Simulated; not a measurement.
**Energies and gaps of 2 cells of ZnCdS2**

2 cells of ZnCdS2 were relaxed with r2SCAN in a PAW code. The values are computed, spin-unpolarised, and not measurements.

database P3m1 (4 atoms):
```cif
data_structure
_symmetry_space_group_name_H-M 'P3m1'
_symmetry_Int_Tables_number 156
_cell_length_a 3.9649
_cell_length_b 3.9649
_cell_length_c 6.5768
_cell_angle_alpha 90.000
_cell_angle_beta 90.000
_cell_angle_gamma 120.000
_cell_volume 89.54
loop_
_atom_site_label
_atom_site_type_symbol
_atom_site_symmetry_multiplicity
_atom_site_Wyckoff_symbol
_atom_site_fract_x
_atom_site_fract_y
_atom_site_fract_z
_atom_site_occupancy
Zn1 Zn 1 a 0.00000 0.00000 0.99995 1
Cd1 Cd 1 b 0.33333 0.66667 0.50667 1
S1 S 1 b 0.33333 0.66667 0.89189 1
S2 S 1 a 0.00000 0.00000 0.35349 1
```

database P-4m2 (4 atoms):
```cif
data_structure
_symmetry_space_group_name_H-M 'P-4m2'
_symmetry_Int_Tables_number 115
_cell_length_a 3.9571
_cell_length_b 3.9571
_cell_length_c 5.7009
_cell_angle_alpha 90.000
_cell_angle_beta 90.000
_cell_angle_gamma 90.000
_cell_volume 89.27
loop_
_atom_site_label
_atom_site_type_symbol
_atom_site_symmetry_multiplicity
_atom_site_Wyckoff_symbol
_atom_site_fract_x
_atom_site_fract_y
_atom_site_fract_z
_atom_site_occupancy
Zn1 Zn 1 d 0.00000 0.00000 0.50000 1
Cd1 Cd 1 b 0.50000 0.50000 0.00000 1
S1 S 2 g 0.50000 0.00000 0.27596 1
```

Energies are counted from the lowest cell, each relaxed with the functional named (k spacing about 0.3 1/Å); gaps are on the r2SCAN cells (d direct, i indirect).
```
               structure  space group  volume (Å³/atom)  E, r2SCAN (meV/atom)  E, PBEsol (meV/atom)  E, PBE (meV/atom)  gap, PBE (eV)  gap, r2SCAN (eV)  gap, HSE06 (eV)  gap, PBE0 (eV)
 database P3m1 (4 atoms)         P3m1             22.38                    16                    16                 16     1.39 d (Γ)        1.88 d (Γ)       2.49 d (Γ)      3.14 d (Γ)
database P-4m2 (4 atoms)        P-4m2             22.32                     0                     0                  0     1.44 d (Γ)        1.93 d (Γ)       2.55 d (Γ)      3.21 d (Γ)
```

Among these cells the lowest with r2SCAN is database P-4m2 (4 atoms), 16 meV an atom below the next, database P3m1 (4 atoms). Other structures, not computed here, could lie lower. PBEsol, PBE agree on the lowest cell.

Against database P-4m2 (4 atoms) (HSE06 gap 2.55 eV): database P3m1 (4 atoms) -0.06 eV at +0.3 % volume.

Spin-orbit coupling is left out.

The meshes of the hybrids are coarse, so their gaps aren't converged to the digits shown.

Time and hardware: 16 timed runs behind this (inputs of 4 atoms) needed 8.2 s to 2.7 min of wall time each (median 35 s), on 2 threads of Arm Neoverse N1 or Arm Neoverse V2. Among them: PBE band structure (2 runs), 12 to 16 s each; PBE relaxation (2 runs), 8.2 to 23 s each; r2SCAN single point (2 runs), 21 to 22 s each; r2SCAN relaxation (2 runs), 37 to 70 s each; HSE06 single point (2 runs), 2.6 to 2.7 min each; PBE0 single point (2 runs), 2.6 to 2.7 min each. Launch command: `dft run input.yaml --threads 2 --pin off --max-ram 2211MiB --backend cpu --events-out ev --progress --plain --runs-dir out`. Each time covers all that its run computed. The hosts were shared, and the program was a development build.
